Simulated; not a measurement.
NiPt:

```xyz
2
Lattice="2.7099 0.0000 0.0000 0.0000 2.7099 0.0000 0.0000 0.0000 3.5783" Properties=species:S:1:pos:R:3 pbc="T T T"
Pt    0.0000    0.0000    0.0000
Ni    1.3550    1.3550    1.7892
```

The cell comes from a database or a generator and needn't be the stable form of this composition.

Alike in all runs: program unnamed; functional PBEsol; potentials or basis built-in PAW; cutoff 420 eV (not typed: the program's choice for these potentials); k mesh 8 × 8 × 6; occupations fermi-dirac, width 0.05 eV.

The same cell was started in several ways:

```tsv
start	free energy over the lowest (meV/atom)	net moment (μB)	site or absolute moments (μB)	gap
collinear spin, ferromagnetic start of up to 1.2 μB; fixed moment 1.2	0.0	1.20	Pt +0.39; Ni +0.84	-
collinear spin, ferromagnetic start of up to 1 μB; fixed moment 1	0.7	1.00	Pt +0.32; Ni +0.71	-
collinear spin, ferromagnetic start of up to 0.5 μB; fixed moment 0.5	8.6	0.50	Pt +0.15; Ni +0.37	-
collinear spin, program default start; fixed moment 0	12.4	0.00	-	-
collinear spin, ferromagnetic start of up to 0.2 μB; fixed moment 0.2	11.7	0.20	Pt +0.06; Ni +0.15	-
collinear spin, ferromagnetic start of up to 2 μB; fixed moment 2	146.0	2.00	Pt +0.69; Ni +1.25	-
collinear spin, ferromagnetic start of up to 1.5 μB; fixed moment 1.5	17.7	1.50	Pt +0.50; Ni +1.01	-
collinear spin, ferromagnetic start of up to 0.8 μB; fixed moment 0.8	3.9	0.80	Pt +0.25; Ni +0.58	-
```

All polarised runs hold their moment fixed, so the table maps the energy against it. A still lower state may exist.

Caveats: the total moment is fixed, so each spin has its own Fermi level.

Timing: 8 timed runs behind this (PBEsol single point; inputs of 2 atoms) needed 1.6 to 4 s of wall time each (median 3.4 s), on 2 threads of Arm Neoverse V1. Launch command: `dft run input.yaml --threads 2 --pin off --max-ram 5632MiB --backend cpu --events-out ev --progress --plain --runs-dir out`. The hosts were shared, and the program was a development build.
